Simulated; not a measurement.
Lattice dynamics at Γ of Ta2O5 (Pbam)

Perturbation theory with PBEsol on the PBEsol cell, ground state and force constants on a 4×2×6 mesh. The values are computed, spin-unpolarised, and not measurements.

The symmetry is Pbam (No. 55, orthorhombic); a = 5.709 Å, b = 11.987 Å, c = 3.571 Å in the conventional setting, 17.45 Å³ an atom. Ta is surrounded by 5 O at 1.81–2.04 Å; O is surrounded by 2 Ta at 1.92 Å; O is surrounded by 2 Ta at 1.81–2.04 Å; O is surrounded by 2 Ta at 1.91 Å.

```xyz
14
Lattice="5.7087 0.0000 0.0000 0.0000 11.9869 0.0000 0.0000 0.0000 3.5708" Properties=species:S:1:pos:R:3 pbc="T T T"
Ta    0.8571   10.2761    1.7854
Ta    4.8516    1.7109    1.7854
Ta    3.7115    7.7043    1.7854
Ta    1.9973    4.2826    1.7854
O     1.4892   10.5911    0.0000
O     4.2196    1.3959    0.0000
O     4.3435    7.3894    0.0000
O     1.3652    4.5976    0.0000
O     2.2555    8.7875    1.7854
O     3.4532    3.1995    1.7854
O    -0.5989    9.1930    1.7854
O     6.3076    2.7940    1.7854
O     0.0000    0.0000    1.7854
O     2.8544    5.9935    1.7854
```

Optical modes without the longitudinal term:
```csv
ω (cm⁻¹),degeneracy,"IR intensity, summed over the level ((D/Å)²/amu)"
48,1,0.00
52,1,0.00
64,1,0.00
74,1,0.00
86,1,0.00
145,1,0.00
153,1,7.02
171,1,0.00
173,1,3.96
179,1,0.73
190,1,0.00
201,1,0.00
210,1,0.00
242,1,0.00
243,1,54.14
260,1,36.75
270,1,2.27
270,1,0.00
277,1,0.42
292,1,0.00
321,1,0.00
329,1,10.76
333,1,0.00
364,1,0.00
368,1,0.20
434,1,5.44
438,1,0.79
446,1,0.00
457,1,0.00
624,1,169.93
624,1,0.00
624,1,0.00
624,1,0.00
677,1,163.37
773,1,97.57
783,1,0.00
943,1,3.53
1001,1,0.00
1007,1,0.94
```

The zone-centre optical frequencies run from 48 to 1007 cm⁻¹, none imaginary (the rest of the zone wasn't tested). With the long-range field the highest mode reaches 1011 cm⁻¹. Of the real levels 17 are infrared active, the strongest at 624 cm⁻¹.

ε∞: 3.40, 4.11 and 4.28 along x, y and z. With the ions relaxed, ε⁰ is 7.4, 18.1 and 12.9 along x, y and z. Born charges, averaged over directions: Ta +6.33, O -2.77 to -2.36 e. The program notes that the ground state's band table doesn't vouch for all the bands that the response reads.

For comparison, on the r2SCAN cell the mean ε∞ is 3.65 with r2SCAN (ground state on 4×2×6; least gap 3.56 eV in its run on 6×2×8 and the special points).

No spin-orbit coupling is included; it can move band edges with weight on the heavy atoms by tenths of an eV.

Run times: 7 timed runs behind this took 13 s to 2 min of wall time each (median 57 s), on one NVIDIA H100 GPU, with 2 threads of AMD EPYC 7R13 (Zen 3). For example: r2SCAN single point (14 atoms), 13 s; PBE band structure (14 atoms), 28 s; PBEsol relaxation (14 atoms), 35 s; PBEsol phonon run, 57 s; r2SCAN relaxation (14 atoms), 70 s; PBE relaxation (14 atoms), 2 min. This isn't a like-for-like benchmark. The hosts were shared, and the program was a development build.
